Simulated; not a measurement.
A 9-atom cell of SiO2 from a published structure at its r2SCAN geometry, run at 3 levels of theory. No spin polarisation; the structure comes from an open crystallographic database, the properties from the calculation.

The r2SCAN input:
```yaml
crystal:
  lattice:
    - [4.9196964441, 0.0, 0.0]
    - [-2.459848222, 4.2605820995, 0.0]
    - [0.0, 0.0, 5.4153563433]
  atoms:
    - { symbol: Si, position: [0.4688959901, 0.0, 0.6666666667] }
    - { symbol: Si, position: [0.0, 0.4688959901, 0.3333333333] }
    - { symbol: Si, position: [0.5311040099, 0.5311040099, 0.0] }
    - { symbol: O, position: [0.413129312, 0.2691535978, 0.7844520065] }
    - { symbol: O, position: [0.7308464022, 0.1439757141, 0.4511186732] }
    - { symbol: O, position: [0.8560242859, 0.586870688, 0.1177853399] }
    - { symbol: O, position: [0.2691535978, 0.413129312, 0.2155479935] }
    - { symbol: O, position: [0.1439757141, 0.7308464022, 0.5488813268] }
    - { symbol: O, position: [0.586870688, 0.8560242859, 0.8822146601] }
kpoints:
  mp_grid: { grid: [6, 6, 6] }
  band_path:
    path:
      - [0.0, 0.0, 0.0]
      - [0.5, 0.0, 0.0]
      - [0.3333333333, 0.3333333333, 0.0]
      - [0.0, 0.0, 0.5]
      - [0.5, 0.0, 0.5]
      - [0.3333333333, 0.3333333333, 0.5]
      - [0.0, 0.0, 0.05]
    npoints: 1
hamiltonian:
  xc: r2scan
scf:
  occupations: { method: fixed }
  n_extra_bands: 6
output:
  forces: true
  stress: true
  eigenvalues: true
  write_density: true
  write_potential: true
  elf: true
  volumetric_format: npy
```

Main results, then, where recorded, the levels near the gap in eV from the Fermi energy (columns number the bands from 0), one row a point of the path (Γ, M, K, A, L, H, Γ–A (0.10)):
```
Crystal: 9 atoms, lattice volume = 113.510 Å³
Symmetry: 6 space group operations
Space group: P3221 (ITA 154)
```
```
Basis set: ecut = 500 eV, 2869 PW (Γ)
k-points: 34 of 216 (time reversal used)
SCF converged after 7 iterations
Free energy (F): -5340.290163 eV
Fermi energy:    2.047522 eV
--- Forces (eV/Å), atoms counted from 1 ---
  atom   1  Si      0.00213      0.00000      0.00000
  atom   2  Si    -0.00107      0.00185      0.00000
  atom   3  Si    -0.00107    -0.00185      0.00000
  atom   4  O     -0.00133      0.00199      0.00187
  atom   5  O     -0.00106    -0.00215      0.00187
  atom   6  O       0.00239      0.00015      0.00187
  atom   7  O       0.00239    -0.00015    -0.00187
  atom   8  O     -0.00133    -0.00199    -0.00187
  atom   9  O     -0.00106      0.00215    -0.00187
--- Stress (GPa, compression-positive) ---
        0.026997       0.000000       0.000000
        0.000000       0.026997       0.000000
        0.000000       0.000000       0.021441
  P = ⅓ Tr σ = 0.0251 GPa (0.251 kbar)
```
```tsv
band_19	band_20	band_21	band_22	band_23	band_24	band_25	band_26
-1.021	-1.021	-0.718	-0.304	-0.304	6.600	10.087	10.087
-1.113	-1.033	-0.778	-0.273	-0.039	8.974	9.702	10.501
-1.224	-1.224	-0.440	-0.440	0.000	9.642	9.642	10.169
-1.513	-1.221	-0.232	-0.232	-0.089	8.606	8.606	9.761
-1.137	-0.891	-0.853	-0.603	-0.188	9.787	10.214	10.343
-0.942	-0.942	-0.766	-0.582	-0.582	9.929	10.516	10.516
-1.092	-0.980	-0.711	-0.331	-0.259	6.627	10.053	10.110
```

r2SCAN gives an indirect gap of 6.60 eV, from K to Γ; the least direct gap is 6.89 eV at Γ–A (0.10 of the way from Γ).

Task: Another run on the same cell gave
```
Basis set: ecut = 420 eV, 2209 PW (Γ)
k-points: 24 of 144 (time reversal used)
hybrid outer 1: dexx = +1.712e-2 eV, tail = 2.53e-5 eV
hybrid outer 2: dexx = +2.983e-7 eV, tail = 2.11e-8 eV, Δε = 9.46e-4 eV, ΔF = 3.80e-3 eV/Å
hybrid SCF converged: 2 outer / 10 inner (+2 warm-up)
Free energy (F): -5323.251308 eV
Fermi energy:    1.172951 eV
--- Forces (eV/Å), atoms counted from 1 ---
  atom   1  Si      0.01174      0.00000      0.00000
  atom   2  Si    -0.00587      0.01017      0.00000
  atom   3  Si    -0.00587    -0.01017      0.00000
  atom   4  O       0.06144    -0.00601      0.04188
  atom   5  O     -0.02552      0.05622      0.04188
  atom   6  O     -0.03592    -0.05021      0.04188
  atom   7  O     -0.03592      0.05021    -0.04188
  atom   8  O       0.06144      0.00601    -0.04188
  atom   9  O     -0.02552    -0.05622    -0.04188
--- Stress (GPa, compression-positive) ---
        0.160774       0.000000       0.000000
        0.000000       0.160774       0.000000
        0.000000       0.000000       0.114434
  P = ⅓ Tr σ = 0.1453 GPa (1.453 kbar)
```
```tsv
band_19	band_20	band_21	band_22	band_23	band_24	band_25	band_26
-1.065	-1.065	-0.755	-0.318	-0.318	7.785	11.233	11.233
-1.156	-1.063	-0.812	-0.285	-0.044	10.181	10.907	11.647
-1.271	-1.271	-0.461	-0.461	0.000	10.853	10.853	11.347
-1.572	-1.252	-0.247	-0.247	-0.099	9.813	9.813	10.919
-1.174	-0.925	-0.889	-0.626	-0.195	10.953	11.406	11.572
-0.973	-0.973	-0.791	-0.608	-0.608	11.085	11.701	11.701
-1.141	-1.019	-0.748	-0.347	-0.270	7.811	11.184	11.271
```
Which level of theory and mesh gave it?

Result: It is HSE06, judged by the exchange loop and the size of the gap (a near hybrid could fit too), on 6×6×4; the blocks that differ from the first input, but for the band path:
```yaml
kpoints:
  mp_grid: { grid: [6, 6, 4] }
hamiltonian:
  xc: hse06
```
The HSE06 gap is indirect, 7.78 eV (K to Γ), below the direct gap of 8.08 eV at Γ–A (0.10 of the way from Γ). The mean stress, +0.1 GPa, is small, and the program warns that its thresholds are loose for a hybrid's stress.

Task: Another run on the same cell gave
```
Basis set: ecut = 420 eV, 2209 PW (Γ)
k-points: 24 of 144 (time reversal used)
hybrid outer 1: dexx = +2.160e-2 eV, tail = 3.52e-5 eV
hybrid outer 2: dexx = +6.634e-7 eV, tail = 8.71e-9 eV, Δε = 1.13e-3 eV, ΔF = 3.65e-3 eV/Å
hybrid SCF converged: 2 outer / 11 inner (+2 warm-up)
Free energy (F): -5324.302342 eV
Fermi energy:    0.766981 eV
--- Forces (eV/Å), atoms counted from 1 ---
  atom   1  Si      0.01100      0.00000      0.00000
  atom   2  Si    -0.00550      0.00953      0.00000
  atom   3  Si    -0.00550    -0.00953      0.00000
  atom   4  O       0.06666    -0.00538      0.04431
  atom   5  O     -0.02868      0.06042      0.04431
  atom   6  O     -0.03799    -0.05504      0.04431
  atom   7  O     -0.03799      0.05504    -0.04431
  atom   8  O       0.06666      0.00538    -0.04431
  atom   9  O     -0.02868    -0.06042    -0.04431
--- Stress (GPa, compression-positive) ---
        0.045413       0.000000       0.000000
        0.000000       0.045413       0.000000
        0.000000       0.000000       0.000745
  P = ⅓ Tr σ = 0.0305 GPa (0.305 kbar)
```
```tsv
band_19	band_20	band_21	band_22	band_23	band_24	band_25	band_26
-1.071	-1.071	-0.759	-0.320	-0.320	8.549	12.016	12.016
-1.161	-1.067	-0.815	-0.286	-0.044	10.959	11.690	12.428
-1.276	-1.276	-0.462	-0.462	0.000	11.632	11.632	12.133
-1.578	-1.257	-0.248	-0.248	-0.098	10.590	10.590	11.695
-1.179	-0.930	-0.893	-0.627	-0.196	11.739	12.192	12.350
-0.976	-0.976	-0.794	-0.611	-0.611	11.875	12.479	12.479
-1.147	-1.024	-0.752	-0.350	-0.272	8.576	11.967	12.053
```
Which level of theory and mesh gave it?

Result: It is PBE0, judged by the exchange loop and the size of the gap (a near hybrid could fit too), on 6×6×4; the blocks that differ from the first input, but for the band path:
```yaml
kpoints:
  mp_grid: { grid: [6, 6, 4] }
hamiltonian:
  xc: pbe0
```
PBE0 gives an indirect gap of 8.55 eV, from K to Γ; the least direct gap is 8.85 eV at Γ–A (0.10 of the way from Γ). The mean stress, 0.0 GPa, is small, and the program warns that its thresholds are loose for a hybrid's stress.

Small level splittings and stresses of the hybrids carry the error of their coarser meshes.

Totals of different functionals can't be compared.

The meshes of the hybrids are coarse, so their gaps aren't converged to the digits shown.

Wall-clock times with 9 atoms in the input, where recorded: PBE band structure, 11 s; r2SCAN single point, 14 s; PBE relaxation, 26 s; r2SCAN relaxation, 39 s. They ran on 2 threads (processor not recorded). Launch command: `dft run input.yaml --threads 2 --pin off --max-ram 29491MiB --backend cpu --events-out ev --progress --plain --runs-dir out`. This isn't a like-for-like benchmark. The program was a development build.
